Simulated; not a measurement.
The system is GaN.

```
Ga N
1.0
     3.18000    0.00000    0.00000
    -1.59000    2.75396    0.00000
     0.00000    0.00000    5.16600
Ga N
2 2
Direct
  0.66667 0.33333 0.50000
  0.33333 0.66667 0.00000
  0.66667 0.33333 0.87500
  0.33333 0.66667 0.37500
```

Base run:

| Property | Result |
| --- | --- |
| Program | unnamed code |
| Functional | PBE |
| Potentials or basis | all-electron LAPW, scalar-relativistic |
| Cutoff | 395 eV |
| Density cutoff | 1581 eV |
| Basis error allowed | 0.002 eV/atom |
| k mesh | 10 × 10 × 5 |
| Occupations | fermi-dirac, width 0.05 eV |
| Spin | no spin polarisation |

Its results: band gap on the k mesh 1.98 eV, direct; pressure 7.2 GPa; largest force 0.136 eV/Å.

The run is repeated on the same cell with these changes: functional from PBE to r2SCAN. What comes out?

Band gap on the k mesh 2.40 eV, direct; pressure 1.2 GPa; largest force 0.142 eV/Å.

r2SCAN gives the wider gap, since meta-GGAs in the generalised Kohn-Sham scheme recover part of the derivative discontinuity.

Not every run made on this cell is shown here.

Wall-clock times with 4 atoms in the input: PBE band structure, 12 s; r2SCAN band structure, 14 s. They ran on 2 threads of Intel Xeon 6975P-C (Granite Rapids). This isn't a like-for-like benchmark. The hosts were shared, so the times are rough. The program was a development build.
